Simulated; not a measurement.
CoSi: frozen-core PAW against all-electron methods

```
Co Si
1.0
     2.78133    0.00000    0.00000
     0.00000    2.78133    0.00000
     0.00000    0.00000    2.78133
Co Si
1 1
Direct
  0.00000 0.00000 0.00000
  0.50000 0.50000 0.50000
```

Atoms are numbered in the order listed.

The cell is the one relaxed in the Materials Project (mp-22746), not relaxed further here; entries there can be hypothetical.

The magnetic state is the one reached from the start moments; no search over orders was made, so it needn't be the ground state.

All numbers are computed: DFT, r2SCAN, PAW with the program's default frozen-core files, scalar-relativistic; DFT, r2SCAN, all-electron LAPW, scalar-relativistic.

For PAW: a Γ-centred 12×12×12 k mesh, Fermi–Dirac smearing of 0.03 eV, cutoff 500 eV, spin-polarised from start moments Co1 2 μB; the PAW files were made with PBE, and the program remakes their frozen cores for this functional. LAPW targets a basis error of 0.25 meV/atom. The runs share mesh, smearing and spin set-up. Plane-wave (PAW) pressures include the program's estimate of the Pulay term.

Stress and pressure are positive in compression.

Levels count from the Fermi level.

PAW results:

| quantity | PAW |
| --- | --- |
| pressure (GPa) | -3.91 |
| moment of the cell (μB) | 0.919 |
| highest filled spin-up level at M (eV) | -2.508 |
| lowest empty spin-up level at M (eV) | 0.640 |
| highest filled spin-up level at X (eV) | -2.117 |
| lowest empty spin-up level at X (eV) | 6.368 |
| highest filled spin-up level at R (eV) | -1.900 |
| lowest empty spin-up level at R (eV) | 0.814 |

Task: What does all-electron LAPW give for the same quantities?

Result: 
```
                              quantity    LAPW
                        pressure (GPa)   -3.80
               moment of the cell (μB)   0.925
highest filled spin-up level at M (eV)  -2.604
  lowest empty spin-up level at M (eV)   0.611
highest filled spin-up level at X (eV)  -2.208
  lowest empty spin-up level at X (eV)   6.342
highest filled spin-up level at R (eV)  -1.925
  lowest empty spin-up level at R (eV)   0.791
```

Of two timed runs behind this (inputs of 2 atoms), the shorter needed 46 s of wall time and the longer 81 s, on one thread (processor not recorded). The program was a development build.
